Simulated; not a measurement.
# How much do the gradients of La2C3 depend on the method?

Cell: a computed structure from the Materials Project (it need not be an observed phase), taken as it stands.

```yaml
crystal:
  lattice:
    - [-4.41317, 4.41317, 4.41317]
    - [4.41317, -4.41317, 4.41317]
    - [4.41317, 4.41317, -4.41317]
  atoms:
    - { symbol: La, position: [0.60438, 0.60438, 0.60438] }
    - { symbol: La, position: [0.50000, 0.00000, 0.39562] }
    - { symbol: La, position: [0.00000, 0.39562, 0.50000] }
    - { symbol: La, position: [0.39562, 0.50000, 0.00000] }
    - { symbol: La, position: [0.00000, 0.89562, 0.50000] }
    - { symbol: La, position: [0.89562, 0.50000, 0.00000] }
    - { symbol: La, position: [0.50000, 0.00000, 0.89562] }
    - { symbol: La, position: [0.10438, 0.10438, 0.10438] }
    - { symbol: C, position: [0.80013, 0.05013, 0.75000] }
    - { symbol: C, position: [0.94987, 0.19987, 0.75000] }
    - { symbol: C, position: [0.25000, 0.55013, 0.30013] }
    - { symbol: C, position: [0.30013, 0.25000, 0.55013] }
    - { symbol: C, position: [0.75000, 0.94987, 0.19987] }
    - { symbol: C, position: [0.19987, 0.75000, 0.94987] }
    - { symbol: C, position: [0.69987, 0.44987, 0.25000] }
    - { symbol: C, position: [0.44987, 0.25000, 0.69987] }
    - { symbol: C, position: [0.55013, 0.30013, 0.25000] }
    - { symbol: C, position: [0.25000, 0.69987, 0.44987] }
    - { symbol: C, position: [0.75000, 0.80013, 0.05013] }
    - { symbol: C, position: [0.05013, 0.75000, 0.80013] }
```

Atom numbers follow the list; atoms alike are taken as one site, whose name carries the number of the first.

First run. All values are calculated (DFT, PBE, plane waves and PAW, scalar-relativistic, 420 eV cutoff, Γ-centred 6×6×6 k-points, Fermi–Dirac smearing 0.05 eV), not measured.

```json
{"site": "La", "atom": "1", "V_zz (10²¹ V/m²)": "-9.38", "η": "0.00"}
{"site": "C", "atom": "9", "V_zz (10²¹ V/m²)": "-4.52", "η": "0.13"}
```

Second run. The same atoms and settings, except that the functional is r2SCAN and the cutoff is 500 eV.

(1) Given the first result, estimate the second.

Answers

(1) 

```csv
site,atom,V_zz,η,change of V_zz
La,1,-9.09,0.00,+0.29
C,9,-4.64,0.13,-0.12
```

The largest change of V_zz is on La, from -9.38 to -9.09. In per cent, |V_zz| changes by -3 on La, +3 on C (all sites that start above 2).

The run finds no gap above 0.1 eV (a metal, or nearly one), so the gradients can move by 10 % or more with the k-mesh. Without spin–orbit coupling (the program notes it for La) the gradients can shift by some per cent, and by up to a factor of two, as the program warns.
For the first run: The largest force is 0.3 eV/Å, so the atoms aren't at the calculated equilibrium and relaxing them would move these values.

Of two timed runs behind this (inputs of 20 atoms), the shorter took 77 s of wall time and the longer 2.4 min, on one thread of Arm Neoverse V2. Launch command: `dft run input.yaml --threads 1 --pin off --max-ram 2560MiB --backend cpu --events-out ev --progress --plain --runs-dir out`. The hosts were shared with other jobs. The program was a development build.
